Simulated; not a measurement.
## YOF: energy along a strain

YOF, R-3m, a = 3.820 Å, c = 19.107 Å. The structure is a Materials Project entry; whether it is the stable form wasn't checked. The program: PBE, PAW, 420 eV, Γ-centred 6×6×8 mesh on 6 atoms, Gaussian smearing 0.05 eV; no spin polarisation. Cell vectors (Å): 3.298 -1.910 -0.254; 3.298 1.910 -0.254; -1.709 0.000 6.520. The cell is strained by x per cent times the pattern (0 0 1 0 0 0) in the order xx yy zz yz xz xy (engineering shears), with fractional coordinates held. y is the free energy over the start, V0 = 13.413 Å³/atom. Points with a strain past 8.5 % were computed too (3) and aren't used here.

| x (%) | y (meV/atom) |
| --- | --- |
| -7.50 | 67.95 |
| -5.00 | 27.29 |
| -2.50 | 6.20 |
| 0.00 | 0.00 |
| 2.50 | 5.06 |
| 5.00 | ? |
| 7.50 | 38.35 |

Q: Fit y = c2 x² + c3 x³ to the other rows, get the stiffness along the pattern, and predict the missing energy.

A: Least squares on the rows shown. y = 0.94194 x² − 0.034867 x³. The clamped-ion stiffness p·C·p = 2 × 9.419 eV × 160.2 / 13.413 Å³ = 225 GPa, which is C33 in these axes. With a term in x⁴ added, the coefficient of x² becomes 0.8937, 5 % less, which shows how far this figure hangs on the form. At x = 5.00 the fit asked for gives 19.19 meV/atom. The run gave 18.57 meV/atom, so the fit is 0.62 meV/atom too high, within twice the rms miss on the fitted rows (0.34 meV/atom).

Cost: 10 runs of about 0.94 core-minutes in all, on Intel Xeon 6975P-C (Granite Rapids) (shared hosts).